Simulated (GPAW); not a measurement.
# HgTe (Coloradoite) (F-43m) in GPAW: relaxation of cell and atoms with PBEsol+D4

Aim: the relaxation of cell and atoms of HgTe (Coloradoite) with PBEsol+D4.

Everything below comes from runs of GPAW 26.7.0. Logs are shortened: lines on timing, memory, paths and dates and some standing lists are left out, and cuts for length are marked. The log counts tension as positive stress, the text compression.

**1. Starting point**

The structure is cubic, space group F-43m (No. 216). The conventional cell has a = 6.429 Å, b = 6.429 Å, c = 6.429 Å, α = 90.00°, β = 90.00°, γ = 90.00°. Hg (site symmetry -43m) has 4 Te at 2.78 Å as nearest neighbours. Around Te (site symmetry -43m) lie 4 Hg at 2.78 Å.

**2. Relaxation of cell and atoms, PBEsol+D4**

run.py

```python
from ase import Atoms
from ase.calculators.mixing import SumCalculator
from ase.filters import FrechetCellFilter
from ase.io import write
from ase.optimize import BFGS
from dftd4.ase import DFTD4
from gpaw import GPAW, PW, setup_paths

setup_paths.insert(0, '.')

atoms = Atoms(['Hg', 'Te'],
              cell=[[0.0, 3.2145, 3.2145],
                    [3.2145, 0.0, 3.2145],
                    [3.2145, 3.2145, 0.0]],
              scaled_positions=[[0.0, 0.0, 0.0],
                                [0.75, 0.75, 0.75]],
              pbc=True)

calc = GPAW(mode=PW(600),
            xc='PBEsol',
            kpts={'size': (7, 7, 7), 'gamma': True},
            occupations={'name': 'fermi-dirac', 'width': 0.05},
            nbands=18,
            convergence={'density': 1e-05, 'forces': 0.0001},
            maxiter=150,
            txt='gpaw.txt')
atoms.calc = SumCalculator([calc, DFTD4(method='pbesol')])
opt = BFGS(FrechetCellFilter(atoms), trajectory='relax.traj', logfile='-')
done = opt.run(fmax=0.02, steps=60)
calc.write('gs.gpw')
write('result.traj', atoms)
print('Converged:', done)
print('Cell:', atoms.cell.cellpar().round(4))
print('Volume:', round(atoms.get_volume(), 4))
print(atoms.get_scaled_positions().round(5))
```

Potentials or basis: PAW data sets generated in the run's folder for this functional, pw.

On the command line:

```console
gpaw-setup -f PBEsol Hg Te
OMP_NUM_THREADS=1 python run.py
```

gpaw.txt:

```text
__  _  _
 | _ |_)|_||  |
 |__||  | ||/\| - 26.7.0

Input parameters:
  mode=PW(ecut=600.0),
  convergence={'density': 1e-05, 'forces': 0.0001},
  kpts=MonkhorstPack(size=(7, 7, 7), gamma=True),
  maxiter=150,
  nbands=18,
  occupations=Occupations(name='fermi-dirac', width=0.05),
  xc=XC(name='PBEsol')

Diagonalizing LCAO Hamiltonian
Converting LCAO to pw mode

                      Te

       Hg

Atoms  # Å, Bohr magnetons
|   | symbol |        x |        y |        z |    initial magnetic moments |
|---|--------|----------|----------|----------|-----------------------------|
| 0 |     Hg | 0.000000 | 0.000000 | 0.000000 | ( 0.0000,  0.0000,  0.0000) |
| 1 |     Te | 4.821750 | 4.821750 | 4.821750 | ( 0.0000,  0.0000,  0.0000) |

Unit cell  # Å
| periodic |        x |        y |        z |  lengths |    angles |
|----------|----------|----------|----------|----------|-----------|
|      yes | 0.000000 | 3.214500 | 3.214500 | 4.545989 | 60.000000 |
|      yes | 3.214500 | 0.000000 | 3.214500 | 4.545989 | 60.000000 |
|      yes | 3.214500 | 3.214500 | 0.000000 | 4.545989 | 60.000000 |

Number of symmetries: 24
Symmetry operations  # r_c * U_cc + t_c -> r_c
|    | kind |            matrix            |
|----|------|------------------------------|
|  0 |  E   |  1, 0, 0,  0, 1, 0,  0, 0, 1 |
|  1 |  σ   |  1, 0, 0,  0, 0, 1,  0, 1, 0 |
|  2 |  σ   |  1, 0,-1,  0, 1,-1,  0, 0,-1 |
|  3 |  C3  |  1, 0,-1,  0, 0,-1,  0, 1,-1 |
|  4 |  C3  |  1,-1, 0,  0,-1, 1,  0,-1, 0 |
|  5 |  σ   |  1,-1, 0,  0,-1, 0,  0,-1, 1 |
|  6 |  σ   |  0, 1, 0,  1, 0, 0,  0, 0, 1 |
|  7 |  C3  |  0, 1, 0,  0, 0, 1,  1, 0, 0 |
|  8 |  C2  |  0, 1,-1,  1, 0,-1,  0, 0,-1 |
|  9 |  S4  |  0, 1,-1,  0, 0,-1,  1, 0,-1 |
| 10 |  C3  |  0, 0, 1,  1, 0, 0,  0, 1, 0 |
| 11 |  σ   |  0, 0, 1,  0, 1, 0,  1, 0, 0 |
| 12 |  S4  |  0, 0,-1,  1, 0,-1,  0, 1,-1 |
| 13 |  C3  |  0, 0,-1,  0, 1,-1,  1, 0,-1 |
| 14 |  S4  |  0,-1, 1,  1,-1, 0,  0,-1, 0 |
| 15 |  C2  |  0,-1, 1,  0,-1, 0,  1,-1, 0 |
| 16 |  C3  |  0,-1, 0,  1,-1, 0,  0,-1, 1 |
| 17 |  S4  |  0,-1, 0,  0,-1, 1,  1,-1, 0 |
| 18 |  S4  | -1, 1, 0, -1, 0, 1, -1, 0, 0 |
| 19 |  C3  | -1, 1, 0, -1, 0, 0, -1, 0, 1 |
| 20 |  C3  | -1, 0, 1, -1, 1, 0, -1, 0, 0 |
| 21 |  S4  | -1, 0, 1, -1, 0, 0, -1, 1, 0 |
| 22 |  σ   | -1, 0, 0, -1, 1, 0, -1, 0, 1 |
| 23 |  C2  | -1, 0, 0, -1, 0, 1, -1, 1, 0 |

BZ-sampling:
  Number of BZ points: 343
  Number of IBZ points: 20

  Monkhorst-Pack size: [7, 7, 7]
  Monkhorst-Pack shift: [0, 0, 0]
[... 163 lines left out ...]
|          0 |       -58.988 |     2.000 |
|        ... |               |           |
|          5 |        -2.995 |     2.000 |
|          6 |        -2.995 |     2.000 |
|          7 |        -2.463 |     2.000 |
|          8 |        -2.463 |     2.000 |
|          9 |         3.903 |     2.000 |
|         10 |         4.549 |     1.382 |
|         11 |         4.549 |     1.382 |
|         12 |         4.549 |     1.382 |
|         13 |         8.737 |     0.000 |
|         14 |         8.737 |     0.000 |
|         15 |         8.737 |     0.000 |
|         16 |        10.928 |     0.000 |
|         17 |        14.250 |     0.000 |

No gap
No difference between direct/indirect transitions

Stress tensor  # eV/Ang^3
|         x |         y |         z |
|-----------|-----------|-----------|
| -0.010832 | -0.000000 |  0.000000 |
| -0.000000 | -0.010832 |  0.000000 |
|  0.000000 |  0.000000 | -0.010832 |

Forces  # eV/Ang
|        x |        y |        z |
|----------|----------|----------|
|  0.00000 | -0.00000 | -0.00000 |  # Hg   0
| -0.00000 | -0.00000 | -0.00000 |  # Te   1

Diagonalizing LCAO Hamiltonian
Converting LCAO to pw mode

                      Te

       Hg

Atoms  # Å, Bohr magnetons
|   | symbol |        x |        y |        z |    initial magnetic moments |
|---|--------|----------|----------|----------|-----------------------------|
| 0 |     Hg | 0.000000 | 0.000000 | 0.000000 | ( 0.0000,  0.0000,  0.0000) |
| 1 |     Te | 4.826559 | 4.826559 | 4.826559 | ( 0.0000,  0.0000,  0.0000) |

Unit cell  # Å
| periodic |         x |         y |         z |  lengths |    angles |
|----------|-----------|-----------|-----------|----------|-----------|
|      yes | -0.000000 |  3.217706 |  3.217706 | 4.550523 | 60.000001 |
|      yes |  3.217706 | -0.000000 |  3.217706 | 4.550523 | 60.000001 |
|      yes |  3.217706 |  3.217706 | -0.000000 | 4.550523 | 60.000001 |

Number of symmetries: 6
Symmetry operations  # r_c * U_cc + t_c -> r_c
|   | kind |            matrix            |
|---|------|------------------------------|
| 0 |  E   |  1, 0, 0,  0, 1, 0,  0, 0, 1 |
| 1 |  σ   |  1, 0, 0,  0, 0, 1,  0, 1, 0 |
| 2 |  σ   |  0, 1, 0,  1, 0, 0,  0, 0, 1 |
| 3 |  C3  |  0, 1, 0,  0, 0, 1,  1, 0, 0 |
| 4 |  C3  |  0, 0, 1,  1, 0, 0,  0, 1, 0 |
| 5 |  σ   |  0, 0, 1,  0, 1, 0,  1, 0, 0 |

BZ-sampling:
  Number of BZ points: 343
  Number of IBZ points: 44

  Monkhorst-Pack size: [7, 7, 7]
  Monkhorst-Pack shift: [0, 0, 0]

K-points  # in reciprocal-cell coordinates
|     |                                coordinates |     weight |
|-----|--------------------------------------------|------------|
|   0 | (  0.00000000,   0.00000000,   0.00000000) | 0.00291545 |
|   1 | (  0.14285714,   0.00000000,  -0.14285714) | 0.01749271 |
|   2 | (  0.14285714,   0.00000000,   0.00000000) | 0.01749271 |
|   3 | (  0.14285714,   0.14285714,  -0.14285714) | 0.01749271 |
|   4 | (  0.14285714,   0.14285714,   0.00000000) | 0.01749271 |
|   5 | (  0.14285714,   0.14285714,   0.14285714) | 0.00583090 |
|   6 | (  0.28571429,  -0.14285714,  -0.14285714) | 0.01749271 |
|   7 | (  0.28571429,   0.00000000,  -0.28571429) | 0.01749271 |
|   8 | (  0.28571429,   0.00000000,  -0.14285714) | 0.03498542 |
|   9 | (  0.28571429,   0.00000000,   0.00000000) | 0.01749271 |
| ... |                                            |            |
|  43 | (  0.42857143,   0.42857143,   0.42857143) | 0.00583090 |

Plane wave coefficients: 2239
Cutoff: 600.0 eV
[... 144 lines left out ...]
|          0 |       -59.012 |     2.000 |
|        ... |               |           |
|          5 |        -3.014 |     2.000 |
|          6 |        -3.014 |     2.000 |
|          7 |        -2.486 |     2.000 |
|          8 |        -2.486 |     2.000 |
|          9 |         3.859 |     2.000 |
|         10 |         4.513 |     1.384 |
|         11 |         4.513 |     1.384 |
|         12 |         4.513 |     1.384 |
|         13 |         8.706 |     0.000 |
|         14 |         8.706 |     0.000 |
|         15 |         8.706 |     0.000 |
|         16 |        10.893 |     0.000 |
|         17 |        14.209 |     0.000 |

No gap
No difference between direct/indirect transitions

Stress tensor  # eV/Ang^3
|         x |         y |         z |
|-----------|-----------|-----------|
| -0.009889 | -0.000000 | -0.000000 |
| -0.000000 | -0.009889 | -0.000000 |
| -0.000000 | -0.000000 | -0.009889 |

Forces  # eV/Ang
|        x |        y |        z |
|----------|----------|----------|
|  0.00000 |  0.00000 |  0.00000 |  # Hg   0
| -0.00000 | -0.00000 | -0.00000 |  # Te   1

Interpolating wave functions to new cell

                      Te

       Hg

Atoms  # Å, Bohr magnetons
|   | symbol |        x |        y |        z |    initial magnetic moments |
|---|--------|----------|----------|----------|-----------------------------|
| 0 |     Hg | 0.000000 | 0.000000 | 0.000000 | ( 0.0000,  0.0000,  0.0000) |
| 1 |     Te | 4.844280 | 4.844280 | 4.844280 | ( 0.0000,  0.0000,  0.0000) |

Unit cell  # Å
| periodic |        x |        y |        z |  lengths |    angles |
|----------|----------|----------|----------|----------|-----------|
|      yes | 0.000000 | 3.229520 | 3.229520 | 4.567230 | 59.999994 |
|      yes | 3.229520 | 0.000000 | 3.229520 | 4.567230 | 59.999994 |
|      yes | 3.229520 | 3.229520 | 0.000000 | 4.567230 | 59.999994 |

Number of symmetries: 6
Symmetry operations  # r_c * U_cc + t_c -> r_c
|   | kind |            matrix            |
|---|------|------------------------------|
| 0 |  E   |  1, 0, 0,  0, 1, 0,  0, 0, 1 |
| 1 |  σ   |  1, 0, 0,  0, 0, 1,  0, 1, 0 |
| 2 |  σ   |  0, 1, 0,  1, 0, 0,  0, 0, 1 |
| 3 |  C3  |  0, 1, 0,  0, 0, 1,  1, 0, 0 |
| 4 |  C3  |  0, 0, 1,  1, 0, 0,  0, 1, 0 |
| 5 |  σ   |  0, 0, 1,  0, 1, 0,  1, 0, 0 |

BZ-sampling:
  Number of BZ points: 343
  Number of IBZ points: 44

  Monkhorst-Pack size: [7, 7, 7]
  Monkhorst-Pack shift: [0, 0, 0]

K-points  # in reciprocal-cell coordinates
|     |                                coordinates |     weight |
|-----|--------------------------------------------|------------|
|   0 | (  0.00000000,   0.00000000,   0.00000000) | 0.00291545 |
|   1 | (  0.14285714,   0.00000000,  -0.14285714) | 0.01749271 |
|   2 | (  0.14285714,   0.00000000,   0.00000000) | 0.01749271 |
|   3 | (  0.14285714,   0.14285714,  -0.14285714) | 0.01749271 |
|   4 | (  0.14285714,   0.14285714,   0.00000000) | 0.01749271 |
|   5 | (  0.14285714,   0.14285714,   0.14285714) | 0.00583090 |
|   6 | (  0.28571429,  -0.14285714,  -0.14285714) | 0.01749271 |
|   7 | (  0.28571429,   0.00000000,  -0.28571429) | 0.01749271 |
|   8 | (  0.28571429,   0.00000000,  -0.14285714) | 0.03498542 |
|   9 | (  0.28571429,   0.00000000,   0.00000000) | 0.01749271 |
| ... |                                            |            |
|  43 | (  0.42857143,   0.42857143,   0.42857143) | 0.00583090 |

Plane wave coefficients: 2259
Cutoff: 600.0 eV
[... 97 lines left out ...]
xc functional:
  name: PBEsol with 2 nearest neighbor stencil

convergence criteria:
- Maximum integral of absolute [dens]ity change: 1e-05 electrons / valence electron
- Maximum change in the atomic [forces] across last 2 cycles: 0.0001 eV/Ang OR
Maximum error relative to the maximum force is below inf
- Maximum [total energy] change in last 3 cyles: 0.0005 eV / valence electron
- Maximum integral of absolute [eigenst]ate change: 4e-08 eV^2 / valence electron
maximum number of iterations: 150

SCF iterations
|iter     | |      energy | eigst |  dens |force |
|---------|-|-------------|-------|-------|------|
|iter:   1| |   -5.245675 | -2.07 |       |      |
|iter:   2| |   -5.243940 | -3.50 | -2.11 |      |
|iter:   3| |   -5.236051c| -3.77 | -2.15 |      |
|iter:   4| |   -5.235916c| -4.78 | -2.88 |      |
|iter:   5| |   -5.235943c| -5.07 | -3.18 |      |
|iter:   6| |   -5.235946c| -5.85 | -3.86 |      |
|iter:   7| |   -5.235947c| -7.05 | -4.52 |      |
|iter:   8| |   -5.235947c| -7.41c| -4.88 |      |
|iter:   9| |   -5.235947c| -8.29c| -5.71c|      |
|iter:  10| |   -5.235947c| -9.00c| -6.15c|-6.27c|

Converged in 10 steps
Energy contributions relative to reference atoms: (reference = -717722.197136)

Energy contributions:
  Kinetic:          27.928916
  Coulomb:         -23.199260
  Zero:             -2.050618
  External:          0.000000
  Xc:               -7.914636
  Entropy:          -0.000698
  Spinorbit:         0.000000
  ----------------------------
  Free energy:      -5.236296
  Extrapolated:     -5.235947

dipole moment: (-17.661208, -17.661208, -17.661208)  # |e|*Ang

Fermi level: 4.420
Eigenvalues  # (at kpt = [0.000, 0.000, 0.000])
| band index |      eig [eV] | occ [0-2] |
|------------|---------------|-----------|
|          0 |       -59.097 |     2.000 |
|        ... |               |           |
|          5 |        -3.082 |     2.000 |
|          6 |        -3.082 |     2.000 |
|          7 |        -2.567 |     2.000 |
|          8 |        -2.567 |     2.000 |
|          9 |         3.701 |     2.000 |
|         10 |         4.379 |     1.389 |
|         11 |         4.379 |     1.389 |
|         12 |         4.379 |     1.389 |
|         13 |         8.592 |     0.000 |
|         14 |         8.592 |     0.000 |
|         15 |         8.592 |     0.000 |
|         16 |        10.765 |     0.000 |
|         17 |        14.055 |     0.000 |

No gap
No difference between direct/indirect transitions

Stress tensor  # eV/Ang^3
|         x |         y |         z |
|-----------|-----------|-----------|
| -0.006539 | -0.000000 | -0.000000 |
| -0.000000 | -0.006539 | -0.000000 |
| -0.000000 | -0.000000 | -0.006539 |

Forces  # eV/Ang
|        x |        y |        z |
|----------|----------|----------|
| -0.00000 | -0.00000 | -0.00000 |  # Hg   0
|  0.00000 |  0.00000 |  0.00000 |  # Te   1

# Writing to gs.gpw (mode='')
```

Run time: 83 s. Hardware: 1 thread of Arm Neoverse V2, shared host; peak memory 0.25 GiB.

What came out:

```yaml
Free_energy: -5.6964 eV
Relaxed_volume: 33.68 Å³/atom
Relaxed_cell: a = 4.567 Å, b = 4.567 Å, c = 4.567 Å, α = 60.00°, β = 60.00°, γ = 60.00°
Space_group_after_relaxing_to_0.05_Å: F-43m (No. 216)
Energy_gained_by_relaxing: 1.0 meV/atom
Ionic_steps: 3
Pressure_after_relaxing: 0.0 GPa
Band_gap_on_the_k_mesh: none (metal or under the smearing width)
Dispersion_energy_per_atom: -0.230 eV
```

Step by step:
```
step  energy change (eV)  largest force (eV/Å)  pressure (GPa)  volume (Å³)
   1              0.0000                0.0000            0.67        66.43
   2             -0.0008                0.0000            0.53        66.63
   3             -0.0021                0.0000            0.01        67.37
```

Final structure:
```cif
data_structure
_symmetry_space_group_name_H-M 'P 1'
_symmetry_Int_Tables_number 1
_cell_length_a 4.5672
_cell_length_b 4.5672
_cell_length_c 4.5672
_cell_angle_alpha 60.000
_cell_angle_beta 60.000
_cell_angle_gamma 60.000
_cell_volume 67.37
loop_
_atom_site_label
_atom_site_type_symbol
_atom_site_fract_x
_atom_site_fract_y
_atom_site_fract_z
_atom_site_occupancy
Hg1 Hg 0.00000 0.00000 0.00000 1
Te1 Te 0.75000 0.75000 0.75000 1
```

Caveat: the real-space grid changes only in steps as the cell moves; pairwise dispersion overbinds metals, which lowers pressure and volume.
